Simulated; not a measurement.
An input and the part of its output that reports the observables at the nuclei.

The cell is a Materials Project structure (computed, not necessarily an observed phase), atoms as given.

```yaml
crystal:
  lattice:
    - [5.127522, 0.0, 0.0]
    - [0.0, 8.028051, 0.0]
    - [-0.171847, 0.0, 8.012851]
  atoms:
    - { symbol: Sr, position: [0.489737, 0.163091, 0.914397] }
    - { symbol: Sr, position: [0.510263, 0.663091, 0.085603] }
    - { symbol: Ca, position: [0.498665, 0.825623, 0.579724] }
    - { symbol: Ca, position: [0.501335, 0.325623, 0.420276] }
    - { symbol: Mg, position: [0.999625, 0.501164, 0.747637] }
    - { symbol: Mg, position: [0.000375, 0.001164, 0.252363] }
    - { symbol: Si, position: [0.058851, 0.360566, 0.118056] }
    - { symbol: Si, position: [0.941149, 0.860566, 0.881944] }
    - { symbol: Si, position: [0.065933, 0.640118, 0.397257] }
    - { symbol: Si, position: [0.934067, 0.140118, 0.602743] }
    - { symbol: O, position: [0.825001, 0.997836, 0.739385] }
    - { symbol: O, position: [0.174999, 0.497836, 0.260615] }
    - { symbol: O, position: [0.194089, 0.42063, 0.944384] }
    - { symbol: O, position: [0.805911, 0.92063, 0.055616] }
    - { symbol: O, position: [0.220943, 0.583801, 0.569941] }
    - { symbol: O, position: [0.779057, 0.083801, 0.430059] }
    - { symbol: O, position: [0.792279, 0.313694, 0.660923] }
    - { symbol: O, position: [0.207721, 0.813694, 0.339077] }
    - { symbol: O, position: [0.790818, 0.688926, 0.823454] }
    - { symbol: O, position: [0.209182, 0.188926, 0.176546] }
    - { symbol: O, position: [0.743603, 0.360773, 0.117593] }
    - { symbol: O, position: [0.256397, 0.860773, 0.882407] }
    - { symbol: O, position: [0.750956, 0.643779, 0.399372] }
    - { symbol: O, position: [0.249044, 0.143779, 0.600628] }
kpoints:
  mp_grid: { grid: [4, 3, 3] }
scf:
  occupations: { method: fermi_dirac, width: 0.02 }
hamiltonian:
  xc: r2scan
  pseudopotentials: { kind: paw }
output:
  forces: true
  stress: true
  populations: true
  efg:
    quadrupole_moments_barn: { Sr: 0.305, Ca: -0.0408, Mg: 0.1994, O: -0.02558 }
    contact_densities: true
```

```sh
dft run input.yaml --threads 1 --pin off --max-ram 2560MiB --backend cpu --events-out ev --progress --plain --runs-dir out
```

Of the output, the block on the nuclei alone is shown; the set-up, the SCF iterations, energies, forces and stress are cut. One atom of each set with nearly equal values is shown.

```
--- PAW observables at the nuclei: V_zz in 10²¹ V/m², potentials from the cell's mean, atoms counted from 1 ---
  atom   1  Sr V_zz =    -6.283130   η = 0.2129   by run symmetry: allowed   C_q = -46.3373 MHz
            electrostatic potential = -5507.360250 V   contact ρ = 400755.137375 e/Å³
  atom   3  Ca V_zz =    -2.565716   η = 0.1895   by run symmetry: allowed   C_q = +2.5312 MHz
            electrostatic potential = -2213.067463 V   contact ρ = 41202.753883 e/Å³
  atom   5  Mg V_zz =    +0.984660   η = 0.0410   by run symmetry: allowed   C_q = +4.7475 MHz
            electrostatic potential = -1103.740795 V   contact ρ = 7782.469725 e/Å³
  atom   7  Si V_zz =    +3.767087   η = 0.7056   by run symmetry: allowed
            electrostatic potential = -1357.043233 V   contact ρ = 12781.469737 e/Å³
  atom   9  Si V_zz =    +3.588337   η = 0.7856   by run symmetry: allowed
            electrostatic potential = -1357.011876 V   contact ρ = 12781.502352 e/Å³
  atom  11  O  V_zz =    +6.773658   η = 0.3474   by run symmetry: allowed   C_q = -4.1897 MHz
            electrostatic potential = -620.799881 V   contact ρ = 2149.298830 e/Å³
  atom  13  O  V_zz =    +4.566782   η = 0.2505   by run symmetry: allowed   C_q = -2.8247 MHz
            electrostatic potential = -621.968651 V   contact ρ = 2150.291590 e/Å³
  atom  15  O  V_zz =    +4.280869   η = 0.0758   by run symmetry: allowed   C_q = -2.6478 MHz
            electrostatic potential = -622.002237 V   contact ρ = 2150.451140 e/Å³
  atom  17  O  V_zz =    +4.273651   η = 0.1294   by run symmetry: allowed   C_q = -2.6433 MHz
            electrostatic potential = -621.936285 V   contact ρ = 2150.349052 e/Å³
  atom  19  O  V_zz =    +4.528258   η = 0.2229   by run symmetry: allowed   C_q = -2.8008 MHz
            electrostatic potential = -622.018657 V   contact ρ = 2150.380350 e/Å³
  atom  21  O  V_zz =    +4.079867   η = 0.0436   by run symmetry: allowed   C_q = -2.5235 MHz
            electrostatic potential = -622.165638 V   contact ρ = 2151.262536 e/Å³
  atom  23  O  V_zz =    +3.953919   η = 0.1133   by run symmetry: allowed   C_q = -2.4456 MHz
            electrostatic potential = -622.091200 V   contact ρ = 2151.261037 e/Å³
```

Hardware: 1 thread of Intel Xeon 6975P-C (Granite Rapids) (x86_64; 16 cores open to the job, memory cap 2.5 GiB, no GPU), a shared host with a load of 0.5 a core. Wall time 81 s, CPU time 81 s, peak memory 1.3 GiB.

At this cell the principal stresses reach 5 GPa in size with r2SCAN, which can matter for small gradients. The largest force is 0.5 eV/Å, so the atoms aren't at the calculated equilibrium and relaxing them would move these values. Without spin–orbit coupling (the program notes it for Sr) the gradients can shift by some per cent, and by up to a factor of two, as the program warns.
